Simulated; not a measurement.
# CsEuCl3 with hamiltonian.hubbard, kpoints.mp_grid.grid, basis.ecutrho_ratio changed

Computed with a plane-wave PAW code (scalar-relativistic, PAW set soft_2): PBE+U (Eu 6 eV), collinear spin, 420 eV cutoff, k-mesh 4×4×4. These are the settings of the reference run.

Cell:

```xyz
5
Lattice="5.7083 0.0000 0.0000 0.0000 5.7083 0.0000 0.0000 0.0000 5.7067" Properties=species:S:1:pos:R:3 pbc="T T T"
Cs    0.0000    0.0000    0.0051
Eu    2.8541    2.8541    2.8385
Cl    2.8541    2.8541    5.6894
Cl    0.0000    2.8541    2.8269
Cl    2.8541    0.0000    2.8269
```

The reference run of this cell is solved again as a single point with these keys changed:

| key | reference run | changed run |
| --- | --- | --- |
| hamiltonian.hubbard | {sites: [{species: Eu, l: f, u_eff: 6.0}]} | {sites: [{species: Eu, l: f, u_eff: 3.0}], double_counting: fll} |
| kpoints.mp_grid.grid | [4, 4, 4] | [3, 3, 3] |
| basis.ecutrho_ratio | not typed | 4 |

Task: How far do the results move?

Result: 

| quantity | reference run | changed run |
| --- | --- | --- |
| pressure (GPa) | 0.0 | -0.1 |
| largest force (eV/Å) | 0.00 | 0.00 |
| gap on the mesh (eV) | 3.27 | 1.96 |
| moment of the cell (μB) | 7.00 | 7.00 |

The Hamiltonian isn't the same, so energies aren't compared. It took 12 iterations. A gap taken on a mesh is an upper bound, since the band edges can lie between its points.

Caveats: the reference run: open f or d shells may hold a state above the lowest; a single point, atoms not relaxed again; a change of U can also leave the f or d shell in another state; semilocal functionals make gaps too small and can close them.

Run times: of two timed runs behind this (inputs of 5 atoms), the shorter took 1.4 s of wall time and the longer 7.4 s, on 8 threads of Intel Xeon 6975P-C (Granite Rapids). For example: PBE+U cell relaxation, 7.4 s. Launch command: `dft run input.yaml --threads 8 --pin off --max-ram 14336MiB --backend cpu --events-out ev --progress --plain --runs-dir out`. The hosts were shared, so the times are rough. The program was a development build.
